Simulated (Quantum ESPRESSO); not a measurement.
Write the native input for Quantum ESPRESSO 7.5 that does the following.

```
Task                      : single point
Functional                : PBE0
Potentials or basis       : SG15 PBE 1.2
Cutoff                    : 952 eV
Density cutoff            : 3810 eV
k mesh                    : 4 × 4 × 4
Occupations               : fermi-dirac, width 0.05 eV
Spin                      : no spin polarisation
Share of exact exchange   : 0.05
q mesh for exact exchange : 4 × 4 × 4
Cutoff for exact exchange : 1904.8 eV
Mixing beta               : 0.5
Most SCF iterations       : 120
SCF threshold             : 1e-07 Ry
```

The system is Mo.

```
CELL_PARAMETERS angstrom
-1.58381 1.58381 1.58381
1.58381 -1.58381 1.58381
1.58381 1.58381 -1.58381
ATOMIC_POSITIONS crystal
Mo 0.00000 0.00000 0.00000
```

These files were run (other wordings do the same):

pw.in

```
&CONTROL
  calculation = 'scf'
  prefix = 'pwscf'
  outdir = './tmp'
  pseudo_dir = './pseudo'
  tprnfor = .true.
  disk_io = 'nowf'
/
&SYSTEM
  ibrav = 0
  A = 2.74323761
  nat = 1
  ntyp = 1
  ecutwfc = 70
  nbnd = 12
  input_dft = 'pbe0'
  occupations = 'smearing'
  smearing = 'fd'
  degauss = 0.00367493
  nqx1 = 4
  nqx2 = 4
  nqx3 = 4
  ecutfock = 140
  exx_fraction = 0.05
/
&ELECTRONS
  conv_thr = 1d-07
  electron_maxstep = 120
  mixing_beta = 0.5
  adaptive_thr = .true.
/
ATOMIC_SPECIES
Mo    95.9500 Mo_ONCV_PBE-1.2.upf
CELL_PARAMETERS alat
  -0.5773502689    0.5773502689    0.5773502689
   0.5773502689   -0.5773502689    0.5773502689
   0.5773502689    0.5773502689   -0.5773502689
ATOMIC_POSITIONS alat
Mo     0.0000000000    0.0000000000    0.0000000000
K_POINTS automatic
4 4 4 0 0 0
```

Potentials or basis: SG15 PBE 1.2.

Command:

```bash
$ OMP_NUM_THREADS=1 mpirun -n 2 pw.x -nk 2 -in pw.in > pw.out
```

Wall time 31 s on 2 MPI ranks on Arm Neoverse N1, on a shared host, peak memory 0.28 GiB a rank.
